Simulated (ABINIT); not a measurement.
CdO in ABINIT: convergence with cutoff

Input of the first run (cutoff 17 Ha); the others differ in this setting and in those tied to it:

The input run.abi:

```
pp_dirpath "./"
pseudos "Cd_ONCV_PBE-1.2.upf, O_ONCV_PBE-1.2.upf"

acell 6.8859628442 6.8859628444 10.8252849744
rprim
     1.0000000000     0.0000000000     0.0000000000
    -0.5000000000     0.8660254038     0.0000000000
     0.0000000000     0.0000000000     1.0000000000
ntypat 2
znucl 48 8
natom 4
typat 1 1 2 2
xred
     0.3333333333     0.6666666667     0.9986615200
     0.6666666667     0.3333333333     0.4986615200
     0.3333333333     0.6666666667     0.3862384800
     0.6666666667     0.3333333333     0.8862384800

ecut 462.593566 eV

kptopt 1
ngkpt 8 8 5
nshiftk 1
shiftk 0.0 0.0 0.0

ixc -106131

nband 32
occopt 3
tsmear 0.1 eV

nstep 100
tolvrs 1.0e-10

iomode 3
prtwf 0
prtden 0
prteig 0
prtebands 0
enunit 2
```

Potentials or basis: SG15 NC PBE v1.2.

Run with:

```sh
$ mpirun --bind-to none -np 4 abinit run.abi > log 2>&1
```

Measurements of this composition are mostly on another form, of space group No. 225.

Hardware: 4 MPI ranks on Arm Neoverse V2, with other jobs on the host.

```csv
cutoff,"energy less the tightest run, at zero smearing (meV/atom)",largest force (eV/Å),SCF cycles,CPU time (s)
17 Ha,3445.69,0.001,13,55
21 Ha,1478.30,0.006,11,68
25 Ha,557.65,0.011,11,84
29.5 Ha,156.69,0.040,12,120
35.5 Ha,19.04,0.005,12,170
42 Ha,2.80,0.016,11,210
48.5 Ha,2.41,0.020,12,280
56.5 Ha,0.80,0.002,12,340
67 Ha,0.00,0.010,12,460
```

Against the tightest run, the energy stays within 1 meV/atom from 56.5 Ha on. Not settled before the last step: the largest force (to 0.005 eV/Å). The tightest run that finished is the yardstick and may itself not be fully converged.

Caveat, for the tightest run too: the potentials were made for another functional, which shifts forces and pressure.
